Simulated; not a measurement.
A run of the program is set up as follows.

input.yaml

```yaml
crystal:
  lattice:
    - [0.0, 3.218, 3.218]
    - [3.218, 0.0, 3.218]
    - [3.218, 3.218, 0.0]
  atoms:
    - { symbol: La, position: [0.0, 0.0, 0.0] }
    - { symbol: Te, position: [0.5, 0.5, 0.5] }
hamiltonian:
  xc: rpbe
  pseudopotentials: { kind: paw }
kpoints:
  mp_grid: { grid: [7, 7, 7] }
scf:
  occupations: { method: fermi_dirac, width: 0.05 }
output:
  forces: true
  stress: true
  eigenvalues: true
relax:
  f_tol: 0.01
  max_steps: 40
  cell: { stress_tol: 0.05 }
```

Potentials or basis: built-in PAW.

Run with:

```console
$ dft run input.yaml --threads 2 --pin off --max-ram 5632MiB --backend cpu --events-out ev --progress --plain --runs-dir out
```

Task: Estimate the space group after relaxing (to 0.05 Å).

Result: Fm-3m (No. 225).

Task: What does it give for the relaxed cell?

Result: a = 4.631 Å, b = 4.631 Å, c = 4.631 Å, α = 60.00°, β = 60.00°, γ = 60.00°.

Task: Predict the relaxed volume.

Result: 35.11 Å³/atom.

Task: Estimate the band gap on the k mesh.

Result: None (metal or under the smearing width).

Final structure:
```
La Te
1.0
     0.00000    3.27441    3.27441
     3.27441    0.00000    3.27441
     3.27441    3.27441    0.00000
La Te
1 1
Direct
  0.00000 0.00000 0.00000
  0.50000 0.50000 0.50000
```

Caveat: the PAW data sets come from PBE, with cores solved anew for the run's functional, which leaves a small shift of forces and pressure. RPBE and its kin give volumes clearly too large for solids.

The RPBE cell relaxation behind this (2 atoms in its input) needed 4.2 s (wall time) on 2 threads of Arm Neoverse V2, with a peak memory of 0.36 GiB. The host was shared, so the time is rough. The program was a development build.
